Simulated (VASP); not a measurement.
# CuCl (Nantokite) (F-43m) in VASP: settings compared, part 2 of 2

VASP 6.6.1.

## Step 3: Band structure, HSE06

POSCAR reads:

```
CuCl                                    
1.0
    0.0000000000      2.6497729771      2.6497729771
    2.6497729771      0.0000000000      2.6497729771
    2.6497729771      2.6497729771      0.0000000000
  Cu              Cl            
     1     1
Direct
     0.0000000000000000    0.0000000000000000    0.0000000000000000
     0.2500000000000000    0.2500000000000000    0.2500000000000000
```

INCAR.step1 reads:

```
SYSTEM = CuCl
  PREC = Accurate
  ENCUT = 520
  EDIFF = 1E-5
  ISMEAR = 0
  SIGMA = 0.03
  LREAL = .FALSE.
  LASPH = .TRUE.
  NELM = 80
  ALGO = Normal
  ISIF = 2
  LWAVE = .TRUE.
  LCHARG = .FALSE.
  LMAXMIX = 4
  NBANDS = 16
  KPAR = 8
  GGA = PE
```

INCAR.step2 reads:

```
SYSTEM = CuCl
  PREC = Accurate
  ENCUT = 520
  EDIFF = 1E-7
  ISMEAR = 0
  SIGMA = 0.03
  LREAL = .FALSE.
  LASPH = .TRUE.
  NELM = 80
  ALGO = Normal
  ISIF = 2
  LWAVE = .FALSE.
  LCHARG = .FALSE.
  LMAXMIX = 4
  GGA = PE
  LHFCALC = .TRUE.
  HFSCREEN = 0.2
  PRECFOCK = Fast
  NBANDS = 16
  KPAR = 8
  ISTART = 1
```

KPOINTS reads:

```
Automatic mesh
0
G
  8 8 8
  0 0 0
```

KPOINTS_OPT reads:

```
explicit points
6
Reciprocal
 0.0000000000  0.0000000000  0.0000000000 1
 0.3750000000  0.3750000000  0.7500000000 1
 0.5000000000  0.5000000000  0.5000000000 1
 0.6250000000  0.2500000000  0.6250000000 1
 0.5000000000  0.2500000000  0.7500000000 1
 0.5000000000  0.0000000000  0.5000000000 1
```

Potentials or basis: VASP PAW PBE potentials, release 64 (Cu, Cl).

Command:

```sh
$ cat potpaw_PBE.64/Cu/POTCAR potpaw_PBE.64/Cl/POTCAR > POTCAR
$ cp INCAR.step1 INCAR
$ mpirun -np 8 vasp_std > vasp.out
$ cp INCAR.step2 INCAR
$ mpirun -np 8 vasp_std > vasp.out
```

OUTCAR:

```text
SYSTEM = CuCl
   PREC = Accurate
   ENCUT = 520
   EDIFF = 1E-7
   ISMEAR = 0
   LREAL = .FALSE.
   LASPH = .TRUE.
   NELM = 80
   ISIF = 2
   GGA = PE
   LHFCALC = .TRUE.
   HFSCREEN = 0.2
   PRECFOCK = Fast
   ISTART = 1

 ion  position               nearest neighbor table
   1  0.000  0.000  0.000-   2 2.29   2 2.29   2 2.29   2 2.29
   2  0.250  0.250  0.250-   1 2.29   1 2.29   1 2.29   1 2.29

  LATTYP: Found a face centered cubic cell.
 ALAT       =     5.2995459542

[... 653 lines left out ...]

------------------------ aborting loop because EDIFF is reached ----------------------------------------

  FORCE on cell =-STRESS in cart. coord.  units (eV):
  Direction    XX          YY          ZZ          XY          YZ          ZX
  --------------------------------------------------------------------------------------
  -------------------------------------------------------------------------------------
  Total        1.0306651      1.0306651      1.0306651      0.0000000      0.0000000     -0.0000000
  in kB       44.3784534     44.3784534     44.3784534      0.0000000      0.0000000     -0.0000000
  external PRESSURE =      44.3784534 kB  Pullay stress =       0.0000000 kB

 VOLUME and BASIS-vectors are now :
 -----------------------------------------------------------------------------
  energy-cutoff  :      520.00
  volume of cell :       37.21
      direct lattice vectors                 reciprocal lattice vectors
     0.000000000  2.649772977  2.649772977    -0.188695411  0.188695411  0.188695411
     2.649772977  0.000000000  2.649772977     0.188695411 -0.188695411  0.188695411
     2.649772977  2.649772977  0.000000000     0.188695411  0.188695411 -0.188695411

 POSITION                                       TOTAL-FORCE (eV/Angst)
 -----------------------------------------------------------------------------------
      0.00000      0.00000      0.00000        -0.000000      0.000000     -0.000000
      1.32489      1.32489      1.32489         0.000000     -0.000000      0.000000
 -----------------------------------------------------------------------------------
    total drift:                                0.000213      0.000185      0.000139

  FREE ENERGIE OF THE ION-ELECTRON SYSTEM (eV)
  ---------------------------------------------------
  free  energy   TOTEN  =        -7.5255134491 eV

  energy  without entropy=       -7.5255134491  energy(sigma->0) =       -7.52551345
```

Wall time 7.2 min (8 MPI ranks of Intel Xeon 6975P-C (Granite Rapids), shared host); peak memory 0.33 GiB.

Results:

```
Free energy             : -7.5255 eV
Pressure                : 4.4 GPa
Band gap on the k mesh  : 2.44 eV, direct
Band gap along the path : 2.44 eV, direct
```

Levels at points of the mesh, in eV from the valence-band top:
```tsv
k point	band 7	band 8	band 9	band 10	band 11	band 12
(0.00, 0.00, 0.00)	0.00	0.00	0.00	2.44	8.65	8.65
(0.50, 0.00, 0.00)	-1.93	-0.76	-0.76	4.88	8.96	9.07
(0.50, 0.50, 0.00)	-1.81	-1.58	-1.58	4.96	6.48	11.14
```

Caveat: the PAW data sets were made with another functional, which shifts forces and pressure a little.

## Step 4: Band structure, PBE0

POSCAR is that of step 3.

INCAR.step1 is that of step 3.

Edit INCAR.step2 of step 3 so:

```diff
@@ -16,4 +16,5 @@
   LHFCALC = .TRUE.
-  HFSCREEN = 0.2
+  AEXX = 0.25
   PRECFOCK = Fast
+  HFRCUT = -1
   NBANDS = 16
```

KPOINTS is that of step 3.

KPOINTS_OPT is that of step 3.

Command:

```sh
$ cat potpaw_PBE.64/Cu/POTCAR potpaw_PBE.64/Cl/POTCAR > POTCAR
$ cp INCAR.step1 INCAR
$ mpirun -np 8 vasp_std > vasp.out
$ cp INCAR.step2 INCAR
$ mpirun -np 8 vasp_std > vasp.out
```

Run time: 8 min. Hardware: 8 MPI ranks of Intel Xeon 6975P-C (Granite Rapids), shared host; peak memory 0.24 GiB.

Results (log left out):

```yaml
Free_energy: -8.0560 eV
Pressure: 4.4 GPa
Band_gap_on_the_k_mesh: 3.13 eV, direct
Band_gap_along_the_path: 3.13 eV, direct
```

Levels at points of the mesh, in eV from the valence-band top:
```csv
k point,band 7,band 8,band 9,band 10,band 11,band 12
"(0.00, 0.00, 0.00)",0.00,0.00,0.00,3.13,9.39,9.39
"(0.50, 0.00, 0.00)",-1.96,-0.76,-0.76,5.60,9.69,9.81
"(0.50, 0.50, 0.00)",-1.84,-1.59,-1.59,5.67,7.21,11.87
```

Caveat: the PAW data sets were made with another functional, which shifts forces and pressure a little.

## Step 5: Summary

```csv
level,screening parameter,exchange at q = 0,gap on the mesh (eV),pressure (GPa)
PBE,-,-,0.67,4.2
HSE06,0.2 1/A,-,2.44,4.4
PBE0,-,truncated,3.13,4.4
```

Alike in all rows: task band structure; potentials or basis VASP PAW PBE potentials, release 64 (Cu, Cl); no spin polarisation; cell as given; k mesh 8 × 8 × 8; cutoff (eV) 520; smearing gaussian 0.03 eV.

On the cell as given the gap runs from 0.67 eV (PBE) to 3.13 eV (PBE0).

Caveats: the PAW data sets were made with another functional, which shifts forces and pressure a little (some runs).

Total energies depend on the potentials used, so only differences within one code and one set of settings carry meaning.

## Step 6: Comparison with measurements

Step 2. Measured gap of CuCl: 3.399 eV (direct; 4.2 K; a printed reference work, data compilation). This calculation gives 0.67 eV (-2.73 eV). So large a miss can be the level of theory's own, or it may mean another phase, state or a wrong row. The value is that of PBE, without temperature or zero-point motion. Semilocal functionals fall short of measured gaps as a rule.

Step 3. Against the measured gap of CuCl, 3.399 eV (direct; 4.2 K; a printed reference work, data compilation), the calculated 2.44 eV is off by -0.96 eV. The value is that of HSE06, without temperature or zero-point motion.

Step 4. Measured gap of CuCl: 3.399 eV (direct; 4.2 K; a printed reference work, data compilation). This calculation gives 3.13 eV (-0.27 eV). The value is that of PBE0, without temperature or zero-point motion.
